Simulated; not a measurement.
The system is As.

```
As
1.0
     1.88080    1.08588    3.51406
    -1.88080    1.08588    3.51406
     0.00000   -2.17176    3.51406
As
2
Direct
  0.22600 0.22600 0.22600
  0.77400 0.77400 0.77400
```

Program: an electronic-structure code. Alike in all runs: potentials or basis all-electron LAPW, scalar-relativistic; no spin polarisation; cell as given; k mesh 9 × 9 × 9; basis error allowed 0.001 eV/atom.

Question: Order these runs on this cell by their pressure, lowest first.
A. level RPBE; cutoff (eV) 290; smearing gaussian 0.05 eV
B. level PBE; cutoff (eV) 291; smearing fermi-dirac 0.05 eV
C. level r2SCAN; cutoff (eV) 291; smearing fermi-dirac 0.05 eV
D. level LDA; cutoff (eV) 291; smearing fermi-dirac 0.05 eV

Answer: D (-1.3 GPa), C (1.9 GPa), B (3.7 GPa), A (5.5 GPa).

Not every run made on this cell is shown here.

Cost: 4 timed runs behind this (inputs of 2 atoms) took 24 to 47 s of wall time each, on one thread of various Arm Neoverse and Intel Xeon processors. The hosts were shared with other jobs. The program was a development build.
